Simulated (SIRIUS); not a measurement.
# TlI under changes of volume

One of the cells (37.731 Å³/atom); the others are scaled copies at fixed shape and fractional positions:

```
Tl I
1.0
     4.22580    0.00000    0.00000
     0.00000    4.22580    0.00000
     0.00000    0.00000    4.22580
Tl I
1 1
Direct
  0.00000 0.00000 0.00000
  0.50000 0.50000 0.50000
```

```yaml
Program: SIRIUS 7.12.0
Functional: PBEsol
Potentials_or_basis: PseudoDojo 0.4.1 PBEsol standard (scalar relativistic)
Cutoff: 960 eV
Density_cutoff: 3840 eV
k_mesh: 6 × 6 × 6
Occupations: fermi-dirac, width 0.05 eV
Spin: no spin polarisation
```

```csv
volume (Å³/atom),energy over the lowest point (meV/atom),pressure (GPa),gap on the mesh (eV)
34.772,0.86,0.4,1.29
35.511,0.00,-0.1,1.37
36.251,1.32,-0.5,1.45
37.731,9.47,-1.2,1.59
38.471,?,?,?
39.211,23.52,-1.8,1.71
```

Question: What does the run at 38.471 Å³/atom give?

Answer: Energy over the lowest point 15.85 meV/atom; pressure -1.5 GPa; gap on the mesh 1.65 eV.

Worked out: A Birch-Murnaghan fit of order 3 (a polynomial in V^(-2/3)) to the other rows has its minimum at 35.42 Å³/atom with B0 = V·E''(V) = 23 GPa and B' = 5.3. It gives 15.85 meV/atom at 38.471 Å³/atom, against the run's 15.85, and -dE/dV = -1.5 GPa, against -1.5. A straight line through the other rows of the gap, of slope 3.5 eV per unit of ln V, gives 1.65 eV, against the run's 1.65.

Energies are extrapolated to zero smearing.

Caveats: spin-orbit coupling is left out, which as a rule narrows the gap of such compounds by several tenths of an eV.

A mesh can miss the band edges.

Run times: 6 timed runs behind this (PBEsol single point; inputs of 2 atoms) took 18 to 21 s of wall time each (median 19 s), on one thread of Intel Xeon 6975P-C (Granite Rapids). The hosts were shared with other jobs.
